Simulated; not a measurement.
**Strain and the gap of MgAl2C2 (P-3m1)**

A 5-atom cell of MgAl2C2 (P-3m1) from a materials database, relaxed with r2SCAN. The symmetry is P-3m1 (No. 164, trigonal); a = 3.373 Å, c = 5.784 Å in the conventional setting, 11.40 Å³ an atom. Mg is surrounded by 6 C at 2.50 Å; Al is surrounded by 4 C at 2.00–2.19 Å; C is surrounded by 4 Al at 2.00–2.19 Å and 3 Mg at 2.50 Å.

The axes x, y and z are those of this cell:
```
CELL_PARAMETERS angstrom
3.37274 0.00000 0.00000
-1.68637 2.92088 0.00000
0.00000 0.00000 5.78418
ATOMIC_POSITIONS crystal
Mg 0.00000 0.00000 0.00000
Al 0.66667 0.33333 0.35054
Al 0.33333 0.66667 0.64946
C 0.33333 0.66667 0.27034
C 0.66667 0.33333 0.72966
```

Unstrained: PBE gives an indirect gap of 1.737 eV, from Γ–K (0.24 of the way from Γ) to k = (0, -0.469, 1/3); the least direct gap is 3.023 eV at k = (0, 0.417, -1/4). r2SCAN gives an indirect gap of 2.121 eV, from Γ–K (0.24 of the way from Γ) to k = (0, -0.469, 1/3); the least direct gap is 3.480 eV at k = (0, -0.469, 1/3). HSE06 gives an indirect gap of 2.491 eV, from Γ–K (0.24 of the way from Γ) to k = (0, -0.469, 1/3); the least direct gap is 3.923 eV at k = (0, 0.417, -1/4). Meshes: PBE 12×12×4, r2SCAN 12×12×4, HSE06 6×6×4. Strains are changes of length per length. After each strain the atoms were relaxed again with r2SCAN in this cell and within any symmetry left, so distortions that break it or need a larger cell weren't tested; points keep the names that they have in the unstrained zone. The values are computed, spin-unpolarised, and not measurements.

Changes of the least gap in eV (an overlap counts as a negative gap):
```json
{"strain": "uniaxial -5.56 % along x", "volume change (%)": "-5.6", "space group": "C2/m", "PBE": "-0.184", "r2SCAN": "-0.161", "HSE06": "-0.077", "energy rise, r2SCAN (meV/atom)": "43.7"}
{"strain": "isotropic +0.3 % on every length", "volume change (%)": "+0.9", "space group": "P-3m1", "PBE": "-0.008", "r2SCAN": "-0.010", "HSE06": "-0.011", "energy rise, r2SCAN (meV/atom)": "0.4"}
{"strain": "uniaxial +0.93 % along y", "volume change (%)": "+0.9", "space group": "C2/m", "PBE": "-0.029", "r2SCAN": "-0.030", "HSE06": "-0.032", "energy rise, r2SCAN (meV/atom)": "1.1"}
```

Uniaxial -5.56 % along x, other directions held. HSE06: the gap goes from 2.491 to 2.414 eV (-0.077 eV); the edges go from Γ–K (0.24) → (0, -0.469, 1/3) to Γ → (0.466, 0, 0.328). Stress change with r2SCAN, compression positive: xx +23.26, yy +5.78, zz +3.12, yz +3.32 GPa.

Isotropic +0.3 % on every length. HSE06: the gap goes from 2.491 to 2.480 eV (-0.011 eV). Stress change with r2SCAN, compression positive: xx -1.45, yy -1.45, zz -1.00 GPa.

Uniaxial +0.93 % along y, other directions held. HSE06: the gap goes from 2.491 to 2.459 eV (-0.032 eV); the edges go from Γ–K (0.24) → (0, -0.469, 1/3) to Γ–K (0.25) → (0.466, 0, 0.323). Stress change with r2SCAN, compression positive: xx -0.77, yy -3.25, zz -0.43, yz +0.55 GPa.

Where an edge lies off the special points, it is a point of the mesh or the k point where a search put PBE's edge or least direct gap, reused for the other functionals, whose own edges may lie a little apart.

Coordinates of k points refer to the reciprocal vectors of the primitive cell of the runs.

The meshes of the hybrids are coarse, so their gaps aren't converged to the digits shown.

Wall time of the runs with 5 atoms in the input: PBE single point (4 runs), 1.4 to 2.7 s each; r2SCAN single point (4 runs), 3.6 to 8.7 s each; HSE06 single point (4 runs), 42 to 54 s each. They ran on 4 threads of Arm Neoverse V1. Launch command: `dft run input.yaml --threads 4 --pin off --max-ram 4608MiB --backend cpu --events-out ev --progress --plain --runs-dir out`. Each time covers all that its run computed. The hosts were shared, so the times are rough. The program was a development build.
